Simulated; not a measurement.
# TiAg (P4/nmm): further runs, part 2 of 2

Earlier steps stand in the parts before.

## (3) Relaxation of cell and atoms, PBEsol, target pressure 2 GPa, at which the enthalpy is minimised

Contents of input.yaml:

```yaml
crystal:
  lattice:
    - [2.90381219, 0.0, 0.0]
    - [0.0, 2.90381219, 0.0]
    - [0.0, 0.0, 8.13270293]
  atoms:
    - { symbol: Ag, position: [0.5, 0.0, 0.6267486] }
    - { symbol: Ag, position: [0.0, 0.5, 0.3732514] }
    - { symbol: Ti, position: [0.5, 0.0, 0.116512] }
    - { symbol: Ti, position: [0.0, 0.5, 0.883488] }
hamiltonian:
  xc: pbesol
  pseudopotentials: { kind: paw }
kpoints:
  mp_grid: { grid: [9, 9, 4] }
scf:
  occupations: { method: fermi_dirac, width: 0.05 }
output:
  forces: true
  stress: true
  eigenvalues: true
relax:
  f_tol: 0.01
  max_steps: 40
  cell: { stress_tol: 0.05, p_target: 2.0 }
```

Potentials or basis: built-in PAW.

Started as:

```sh
$ dft run input.yaml --threads 2 --pin off --max-ram 5632MiB --backend cpu --events-out ev --progress --plain --runs-dir out
```

Wall time 29 s (2 threads of Arm Neoverse N1, shared host); peak memory 0.41 GiB.

It converged, with:

| Item | Value |
| --- | --- |
| Free energy | -19992.6347 eV |
| Relaxed volume | 16.35 Å³/atom |
| Relaxed cell | a = 2.850 Å, b = 2.850 Å, c = 8.048 Å, α = 90.00°, β = 90.00°, γ = 90.00° |
| Space group after relaxing (to 0.05 Å) | P4/nmm (No. 129) |
| Energy change on relaxing (the enthalpy is what falls) | -5.2 meV/atom |
| Ionic steps | 4 |
| Pressure after relaxing | 2.0 GPa |
| Band gap on the k mesh | none (metal or under the smearing width) |

The path:
```tsv
step	energy change (eV)	largest force (eV/Å)	volume (Å³)
1	0.0000	0.1302	68.58
2	-0.0248	0.0044	65.73
3	-0.0215	0.0011	65.39
4	-0.0209	0.0011	65.39
```

Final structure:
```xyz
4
Lattice="2.8504 0.0000 0.0000 0.0000 2.8504 0.0000 0.0000 0.0000 8.0484" Properties=species:S:1:pos:R:3 pbc="T T T"
Ag    1.4252    0.0000    5.0491
Ag    0.0000    1.4252    2.9993
Ti    1.4252    0.0000    0.9347
Ti    0.0000    1.4252    7.1137
```

Levels at points of the mesh, in eV from the Fermi level:
| k point | band 27 | band 28 | band 29 | band 30 | band 31 | band 32 | band 33 | band 34 | band 35 | band 36 |
| --- | --- | --- | --- | --- | --- | --- | --- | --- | --- | --- |
| (0.00, 0.00, 0.00) | -3.84 | -3.67 | -3.59 | -1.61 | -1.14 | 0.14 | 1.26 | 1.26 | 1.56 | 2.59 |
| (0.00, 0.00, -0.50) | -3.84 | -3.59 | -2.49 | -1.60 | -0.76 | 0.13 | 0.57 | 1.31 | 1.31 | 2.37 |

Caveat: the plane-wave basis is chosen anew once the cell has moved, so the energies of steps on either side of that aren't comparable; the PAW data sets come from PBE, with cores solved anew for the run's functional, which leaves a small shift of forces and pressure.

## (4) Relaxation of cell and atoms, PBEsol, target pressure 5 GPa, at which the enthalpy is minimised

Changes to input.yaml since step 3:

```diff
@@ -24,2 +24,2 @@
   max_steps: 40
-  cell: { stress_tol: 0.05, p_target: 2.0 }
+  cell: { stress_tol: 0.05, p_target: 5.0 }
```

Potentials or basis: built-in PAW.

Started as:

```sh
$ dft run input.yaml --threads 2 --pin off --max-ram 5632MiB --backend cpu --events-out ev --progress --plain --runs-dir out
```

What it wrote:

```text
Warning: RAYON_NUM_THREADS=2 ignored (pool sized by the plan → 2); use --threads N
Engine: dft, aarch64-unknown-linux-gnu
Pseudopotentials: kind: paw
Pseudopotential: Ag, paw, valence charge 19, recommended cutoff 420 eV (normal), Ag.paw
Pseudopotential: Ti, paw, valence charge 12, recommended cutoff 420 eV (normal), Ti.paw
Functional definition: PBEsol
  exchange = pbesol_x
  correlation = pbesol_c
[... 131 lines left out ...]
  k-point 2: bands = ["-75.6776", "-75.6637", "-39.7597", "-39.5962", "-39.2034", "-39.1212", "-39.1212", "-39.1132", "-39.0853", "-39.0853", "-16.2949", "-15.9163", "-15.9163", "-15.8054", "-15.6928", "-15.6928", "9.1281", "9.9339", "10.1120", "10.8080", "10.8732", "11.6475", "11.8628", "11.8628", "12.7884", "12.9109", "12.9109", "13.1788", "14.2680", "15.1609", "16.0705", "16.9098", "17.3761", "18.1536", "18.1536", "19.2046", "19.4648", "19.8793"]
  k-point 44: bands = ["-75.6558", "-75.6554", "-39.5641", "-39.5590", "-39.2264", "-39.2263", "-39.1770", "-39.1735", "-39.1445", "-39.1402", "-16.3841", "-16.3814", "-16.0582", "-16.0212", "-15.9468", "-15.9108", "10.1756", "10.1793", "10.3881", "10.3933", "11.9032", "11.9522", "12.3364", "12.3384", "13.4708", "13.5963", "14.9602", "15.0196", "15.7769", "15.8393", "16.6749", "17.2945", "19.4303", "19.4836", "20.0209", "20.4792", "20.6863", "21.0435"]
--- Relaxed structure (5 steps of the walk, 4 accepted, 1 SCFs on fresh bases) ---
  F+E_penalty+E_count = -19992.60405525 eV   max|allowed force component| = 2.101e-3 eV/Å   (the final SCF, on the basis selected at the relaxed cell)
  cell:  # Å, volume = 63.9743 Å³
    - [2.8293735302703547, 1.1699095206090077e-33, 0.0]
    - [1.1699095206090077e-33, 2.8293735302703547, 0.0]
    - [0.0, 0.0, 7.99143578398571]
  atoms:
    - { symbol: Ag, position: [0.5, 0.0, 0.6271638710115747] }
    - { symbol: Ag, position: [-2.5907887125656965e-36, 0.5, 0.37283612898842516] }
    - { symbol: Ti, position: [0.5, 0.0, 0.1165258435449868] }
    - { symbol: Ti, position: [2.5907887125656965e-36, 0.5, 0.883474156455013] }
```

Run time: 32 s. Hardware: 2 threads of Arm Neoverse N1, shared host; peak memory 0.42 GiB.

What came out:

| Property | Result |
| --- | --- |
| Free energy | -19992.6041 eV |
| Relaxed volume | 15.99 Å³/atom |
| Relaxed cell | a = 2.829 Å, b = 2.829 Å, c = 7.991 Å, α = 90.00°, β = 90.00°, γ = 90.00° |
| Space group after relaxing (to 0.05 Å) | P4/nmm (No. 129) |
| Energy change on relaxing (the enthalpy is what falls) | +2.5 meV/atom |
| Ionic steps | 5 |
| Pressure after relaxing | 5.0 GPa |
| Band gap on the k mesh | none (metal or under the smearing width) |

Forces in eV/Å, atoms in the order of the input:
```
Ag   0.000  0.000  0.002
Ag   0.000  0.000 -0.002
Ti   0.000  0.000 -0.001
Ti   0.000  0.000  0.001
```

The path:
| step | energy change (eV) | largest force (eV/Å) | volume (Å³) |
| --- | --- | --- | --- |
| 1 | 0.0000 | 0.1302 | 68.58 |
| 2 | -0.0067 | 0.0052 | 64.56 |
| 3 | 0.0083 | 0.0045 | 63.99 |
| 4 | 0.0089 | 0.0021 | 63.97 |
| 5 | 0.0098 | 0.0021 | 63.97 |

Final structure:
```
Ag Ti
1.0
     2.82937    0.00000    0.00000
     0.00000    2.82937    0.00000
     0.00000    0.00000    7.99144
Ag Ti
2 2
Direct
  0.50000 0.00000 0.62716
  0.00000 0.50000 0.37284
  0.50000 0.00000 0.11653
  0.00000 0.50000 0.88347
```

Levels at points of the mesh, in eV from the Fermi level:
| k point | band 28 | band 29 | band 30 | band 31 | band 32 | band 33 | band 34 | band 35 |
| --- | --- | --- | --- | --- | --- | --- | --- | --- |
| (0.00, 0.00, 0.00) | -3.69 | -3.62 | -1.65 | -1.16 | 0.13 | 1.30 | 1.30 | 1.59 |
| (0.00, 0.00, -0.50) | -3.62 | -2.53 | -1.63 | -0.72 | 0.11 | 0.58 | 1.36 | 1.36 |

Caveat: the plane-wave basis is chosen anew once the cell has moved, so the energies of steps on either side of that aren't comparable; the PAW data sets come from PBE, with cores solved anew for the run's functional, which leaves a small shift of forces and pressure.

## (5) The runs side by side

```tsv
cell	target pressure (GPa)	gap on the mesh (eV)	pressure (GPa)
relaxed	0	none	0.0
relaxed to 2 GPa	2	none	2.0
relaxed to 5 GPa	5	none	5.0
```

Alike in all rows: task relaxation of cell and atoms; level PBEsol; potentials or basis built-in PAW; no spin polarisation; k mesh 9 × 9 × 4; cutoff (eV) 420; smearing fermi-dirac 0.05 eV.

Caveats: the plane-wave basis is chosen anew once the cell has moved, so the energies of steps on either side of that aren't comparable; the PAW data sets come from PBE, with cores solved anew for the run's functional, which leaves a small shift of forces and pressure.

Total energies depend on the potentials used, so only differences within one code and one set of settings carry meaning.
